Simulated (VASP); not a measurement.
**TiPd in VASP: convergence with ENCUT**

Input of the first run (ENCUT 200 eV); the others differ in this setting and in those tied to it:

Contents of INCAR:

```
PREC = Accurate
ENCUT = 200
EDIFF = 1E-6
ISMEAR = 1
SIGMA = 0.1
LREAL = False
LASPH = True
NELM = 100
ALGO = Normal
ISIF = 2
LWAVE = False
LCHARG = False
GGA = PE
```

File KPOINTS:

```
Automatic mesh
0
Gamma
  6 6 6
```

Contents of POSCAR:

```
TiPd
1.0
    3.1800000000      0.0000000000      0.0000000000
    0.0000000000      3.1800000000      0.0000000000
    0.0000000000      0.0000000000      3.1800000000
Pd Ti
1 1
Direct
    0.0035140000     -0.0020760000      0.0038330000
    0.4981320000      0.4983350000      0.5020880000
```

Potentials or basis: VASP PAW PBE potentials, release 64 (Pd, Ti_sv).

The run is started by

```console
$ cat potpaw_PBE.64/Pd/POTCAR potpaw_PBE.64/Ti_sv/POTCAR > POTCAR
$ mpirun -np 1 vasp_std > vasp.out
```

The cell isn't the ideal one: atoms moved at random, drawn with an rms of 0.02 Å.

Hardware: 1 thread of Intel(R) Xeon(R) Platinum 8488C (Sapphire Rapids), with other jobs on the host.

Question: The values tried are 200 eV, 250 eV, 300 eV, 350 eV, 400 eV, 450 eV, 500 eV, 600 eV, 800 eV, loosest first. From which on does the largest force stay within 0.005 eV/Å of the tightest run that finished?

Answer: From 250 eV on.

| ENCUT | energy less the tightest run, at zero smearing (meV/atom) | largest force (eV/Å) | SCF cycles | CPU time (s) | peak memory (GiB) |
| --- | --- | --- | --- | --- | --- |
| 200 eV | 184.92 | 0.056 | 13 | 9.4 | 0.11 |
| 250 eV | 8.07 | 0.065 | 13 | 9.4 | 0.13 |
| 300 eV | 3.43 | 0.063 | 13 | 25 | 0.13 |
| 350 eV | 5.86 | 0.064 | 13 | 33 | 0.14 |
| 400 eV | 3.00 | 0.064 | 14 | 19 | 0.16 |
| 450 eV | 0.93 | 0.063 | 14 | 26 | 0.17 |
| 500 eV | 0.26 | 0.063 | 14 | 22 | 0.18 |
| 600 eV | 0.23 | 0.063 | 14 | 80 | 0.21 |
| 800 eV | 0.00 | 0.063 | 14 | 110 | 0.26 |

Against the tightest run, the energy stays within 1 meV/atom from 450 eV on. The tightest run that finished is the yardstick and may itself not be fully converged.
